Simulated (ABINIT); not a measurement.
The system is LaSb.

```
La Sb
1.0
     0.00000    3.24500    3.24500
     3.24500    0.00000    3.24500
     3.24500    3.24500    0.00000
La Sb
1 1
Cartesian
  0.0000 0.0000 0.0000
  3.2450 3.2450 3.2450
```

Base run:

```yaml
Program: ABINIT 10.8.3 (patched build)
Functional: RPBE
Potentials_or_basis: JTH PAW PBE v2.0
Cutoff: 544 eV
k_mesh: 7 × 7 × 7
Occupations: fermi-dirac, width 0.05 eV
Spin: no spin polarisation
```

Its results: band gap on the k mesh none (metal or under the smearing width); pressure 3.0 GPa.

After a change of settings the same cell gave: band gap on the k mesh none (metal or under the smearing width); pressure 4.4 GPa. Which change was it?
A. functional from RPBE to PBEsol; k mesh from 7 × 7 × 7 to 4 × 4 × 4
B. functional from RPBE to SOGGA
C. functional from RPBE to rPW86PBE
D. functional from RPBE to PBE; k mesh from 7 × 7 × 7 to 6 × 6 × 6

C.

Caveats: the PAW data sets were made with another functional, which shifts forces and pressure a little; spin-orbit coupling is left out, which moves the levels of the heavy elements.

The runs don't all hold the same shells in valence.

Run times: 9 timed runs behind this (inputs of 2 atoms) took 20 s to 3.1 min of wall time each (median 2.4 min), on one thread of Arm Neoverse V1. Among them: PBE single point, 32 s; PBEsol band structure (2 runs), 95 s to 3.1 min each; SOGGA band structure, 2.4 min; RPBE band structure, 3.1 min. This isn't a like-for-like benchmark. The hosts were shared with other jobs.
